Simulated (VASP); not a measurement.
Write the native input for VASP 6.6.1 that does the following.

```
Task                   : single point
Functional             : PBE
Potentials or basis    : VASP PAW PBE potentials, release 64 (Mg, F)
Cutoff                 : 520 eV
k mesh                 : 9 × 9 × 6
Occupations            : gaussian, width 0.02 eV
Spin                   : no spin polarisation
Dipole correction      : no
Further INCAR settings : ALGO = Normal; EDIFF = 1e-06; NBANDS = 15
```

The structure of MgF2 lies in POSCAR:

```
MgF2
1.0
    2.9517226174      0.0000000000      0.0000000000
   -1.4758613087      2.5562667716      0.0000000000
    0.0000000000      0.0000000000      4.8498101943
Mg F
1 2
Direct
    0.0000000000      0.0000000000      0.0000000000
    0.3333333333      0.6666666667      0.2500000000
    0.6666666667      0.3333333333      0.7500000000
```

The cell isn't the ideal one: Br replaced by F, lengths x 0.802, strained and moved within the space group.

These files were run (other wordings do the same):

INCAR

```
SYSTEM = MgF2
PREC = Accurate ; ENCUT = 520
EDIFF = 1E-6 ; ISMEAR = 0
SIGMA = 0.02 ; LREAL = .False.
LASPH = .True. ; NELM = 100
ALGO = Normal ; ISIF = 2
LWAVE = .False. ; LCHARG = .False.
GGA = PE ; NBANDS = 15
```

KPOINTS

```
Automatic mesh
0
Gamma
  9 9 6
  0 0 0
```

Potentials or basis: VASP PAW PBE potentials, release 64 (Mg, F).

Run with:

```console
$ cat potpaw_PBE.64/Mg/POTCAR potpaw_PBE.64/F/POTCAR > POTCAR
$ mpirun -np 1 vasp_std > vasp.out
```

Results of the run:

```
Pressure               : -5.2 GPa
Largest force          : 2.240 eV/Å
Band gap on the k mesh : 6.32 eV, direct
```

Caveat: an odd mesh through Γ misses points on the zone boundary, where band edges often lie; the cell's inner coordinates are idealised or old, which leaves forces on the atoms.

Wall time 10 s on 1 thread of Intel(R) Xeon(R) 6975P-C (Granite Rapids), with other jobs on the host, peak memory 0.17 GiB.
